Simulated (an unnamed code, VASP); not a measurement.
**One calculation of MgZnO2, two programs**

```xyz
4
Lattice="3.3224 0.0000 0.0000 -1.6612 2.8773 0.0000 0.0000 0.0000 5.3135" Properties=species:S:1:pos:R:3 pbc="T T T"
Mg    0.0000    1.9182    2.4818
Zn    1.6612    0.9591    0.2062
O     0.0000    1.9182    4.5472
O     1.6612    0.9591    2.1804
```

Alike in both runs: task single point; functional PBEsol; k mesh 9 × 9 × 6; occupations gaussian, width 0.02 eV; no spin polarisation.

```csv
,VASP,unnamed code
version,VASP 6.6.1,unnamed code
potentials or method,"VASP PAW PBE potentials, release 64 (Mg, Zn, O)","scalar-relativistic, plane waves, PAW"
plane-wave cutoff (eV),520,420
valence electrons in the cell,26,34
```

The unnamed code gave:

```
gap on the k mesh at the Fermi level (eV)       : 1.05
least direct gap on the mesh (eV)               : 1.05
pressure (GPa)                                  : -7.6
largest component of the traceless stress (GPa) : 3.85
rms of the force components (eV/Å)              : 1.168
```

Problem. What did VASP give for the same quantities?

Solution. gap on the k mesh at the Fermi level (eV): 1.03; least direct gap on the mesh (eV): 1.03; pressure (GPa): -7.5; largest component of the traceless stress (GPa): 3.67; rms of the force components (eV/Å): 1.168.

Atom by atom the forces differ by 0.023 eV/Å (rms over components). The functional is the same, so the differences come from potentials, cutoffs and numerics. The two sets of potentials don't hold the same shells in valence.

Caveats: the PAW data sets were made with another functional, which shifts forces and pressure a little (VASP).

How long it took:

- unnamed code: 15 s of wall time on 1 thread (processor not recorded), started by `dft run input.yaml --threads 1 --pin off --max-ram 1331MiB --backend cpu --events-out ev --progress --plain --runs-dir out`.

Each run was timed once on a shared host, so it is rough. A time includes anything else that the run computed. The unnamed code was a development build.
